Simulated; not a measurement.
The system is HgS.

```
CELL_PARAMETERS angstrom
0.00000 2.92585 2.92585
2.92585 0.00000 2.92585
2.92585 2.92585 0.00000
ATOMIC_POSITIONS crystal
Hg 0.00000 0.00000 0.00000
S 0.75000 0.75000 0.75000
```

Measurements of this composition are mostly on another form, of space group No. 152.

- Program: an electronic-structure code
- Task: relaxation of cell and atoms
- Functional: PBE0
- Potentials or basis: built-in PAW
- Cutoff: 420 eV (not typed: the program's choice for these potentials)
- k mesh: 4 × 4 × 4
- Occupations: fermi-dirac, width 0.05 eV
- Spin: no spin polarisation

At the start: volume 25.05 Å³/atom.

Q: How do energy, volume and symmetry change on relaxing?

A: It ends after 4 steps and the volume is 26.00 Å³/atom (+3.8 %); space group F-43m (No. 216, to 0.05 Å).

The path:
```
step  energy change (eV)  largest force (eV/Å)  volume (Å³)
   1              0.0000                0.0000        50.09
   2             -0.0128                0.0000        52.12
   3             -0.0130                0.0000        51.99
   4             -0.0137                0.0000        51.99
```

Final structure:
```cif
data_structure
_symmetry_space_group_name_H-M 'P 1'
_symmetry_Int_Tables_number 1
_cell_length_a 4.1893
_cell_length_b 4.1893
_cell_length_c 4.1893
_cell_angle_alpha 60.000
_cell_angle_beta 60.000
_cell_angle_gamma 60.000
_cell_volume 51.99
loop_
_atom_site_label
_atom_site_type_symbol
_atom_site_fract_x
_atom_site_fract_y
_atom_site_fract_z
_atom_site_occupancy
Hg1 Hg 0.00000 0.00000 0.00000 1
S1 S 0.75000 0.75000 0.75000 1
```

Caveat: the k mesh is coarse (spacing up to 0.46 Å⁻¹), so the values aren't converged, least of all with exact exchange; the plane-wave basis is chosen anew once the cell has moved, so the energies of steps on either side of that aren't comparable; the PAW data sets come from PBE, with cores solved anew for the run's functional, which leaves a small shift of forces and pressure.

The PBE0 cell relaxation behind this (2 atoms in its input) needed 70 s of wall time on 2 threads of Intel Xeon at 2.5 GHz (Skylake/Cascade Lake), with a peak memory of 0.72 GiB. The command was `dft run input.yaml --threads 2 --pin off --max-ram 5632MiB --backend cpu --events-out ev --progress --plain --runs-dir out`. The host was shared, and the program was a development build.
